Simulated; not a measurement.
**ScAs: computed properties**

The calculation used DFT PBE, scalar-relativistic, plane waves, PAW.

Settings: cutoff 420 eV, Γ-centred mesh 14×14×14 on the computed 2-atom cell, Gaussian smearing of 0.10 eV; no spin polarisation.

The structure is relaxed at this level of theory with its symmetry kept. Whether it is the stable form of this composition wasn't checked.

```cif
data_structure
_symmetry_space_group_name_H-M 'Fm-3m'
_symmetry_Int_Tables_number 225
_cell_length_a 5.4840
_cell_length_b 5.4840
_cell_length_c 5.4840
_cell_angle_alpha 90.000
_cell_angle_beta 90.000
_cell_angle_gamma 90.000
_cell_volume 164.93
loop_
_atom_site_label
_atom_site_type_symbol
_atom_site_symmetry_multiplicity
_atom_site_Wyckoff_symbol
_atom_site_fract_x
_atom_site_fract_y
_atom_site_fract_z
_atom_site_occupancy
Sc1 Sc 4 a 0.00000 0.00000 0.00000 1
As1 As 4 b 0.50000 0.00000 0.00000 1
```

```
Space group                                                       : Fm-3m (No. 225)
Volume per atom                                                   : 139.1 bohr³
Formation energy from the elements' standard states (uncorrected) : -1.381 eV/atom
Kohn–Sham band gap                                                : none (metal)
Density of states at the Fermi level                              : 0.26 states/eV per cell
Löwdin character within 0.5 eV of the Fermi level                 : Sc 3d 61 %, As 4p 35 %
Bader charges (e)                                                 : Sc (1 in the cell) 1.58, As (1 in the cell) -1.58
```

Cost: 1 run of about 0.31 core-minutes, on AMD EPYC 7B13 (Zen 3) (shared hosts).